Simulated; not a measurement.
# CuO (Tenorite): convergence with k mesh

The system is CuO (Tenorite).

```
Cu O
1.0
     2.34185   -1.71130    0.00000
     2.34185    1.71130    0.00000
    -0.85003    0.00000    5.05787
Cu O
2 2
Direct
  0.50631 0.99109 0.50005
  0.99695 0.51187 0.00777
  0.41258 0.58217 0.75430
  0.57936 0.40935 0.25162
```

The cell isn't the ideal one: atoms moved at random, drawn with an rms of 0.05 Å.

```yaml
Program: an electronic-structure code
Task: convergence study
Functional: r2SCAN
Potentials_or_basis: JTH PAW
Cutoff: "1380 eV (not typed: the program's choice for these potentials)"
k_mesh: 3 × 3 × 2
Occupations: methfessel-paxton, width 0.1 eV
Spin: no spin polarisation
```

These are the settings of the first run; the series varies k mesh, with any setting tied to it.

Hardware: 2 threads of Intel(R) Xeon(R) Processor @ 2.50GHz (Skylake/Cascade Lake), with other jobs on the host.

Q: The values tried are 3 × 3 × 2, 4 × 4 × 2, 5 × 5 × 3, 6 × 6 × 3, 7 × 7 × 4, 9 × 9 × 5, 11 × 11 × 6, 13 × 13 × 7, 16 × 16 × 9, loosest first. From which on does the energy stay within 1 meV/atom of the tightest run that finished?

A: From 7 × 7 × 4 on.

| k mesh | energy less the tightest run, at zero smearing (meV/atom) | pressure (GPa) | largest force (eV/Å) | SCF cycles | CPU time (s) | peak memory (GiB) |
| --- | --- | --- | --- | --- | --- | --- |
| 3 × 3 × 2 | -15.30 | -0.52 | 0.557 | 12 | 34 | 0.68 |
| 4 × 4 × 2 | -9.03 | -0.58 | 0.439 | 12 | 50 | 0.7 |
| 5 × 5 × 3 | 1.72 | -0.37 | 0.443 | 11 | 77 | 0.75 |
| 6 × 6 × 3 | 4.45 | -0.31 | 0.425 | 12 | 110 | 0.8 |
| 7 × 7 × 4 | 0.48 | -0.35 | 0.441 | 11 | 180 | 0.97 |
| 9 × 9 × 5 | -0.04 | -0.39 | 0.443 | 11 | 330 | 1.4 |
| 11 × 11 × 6 | 0.21 | -0.37 | 0.442 | 11 | 590 | 2 |
| 13 × 13 × 7 | -0.25 | -0.39 | 0.442 | 11 | 930 | 2.9 |
| 16 × 16 × 9 | 0.00 | -0.38 | 0.442 | 11 | 1800 | 5.1 |

Against the tightest run, the pressure stays within 0.1 GPa from 5 × 5 × 3 on; the largest force stays within 0.005 eV/Å from 7 × 7 × 4 on. Meshes of other sizes hit other points, so gaps and Fermi surfaces needn't settle smoothly. The tightest run that finished is the yardstick and may itself not be fully converged.

Caveat, for the tightest run too: the run has no spin polarisation; semilocal functionals often make such compounds metallic where correlation or magnetic order opens a gap, which also shifts bond lengths.
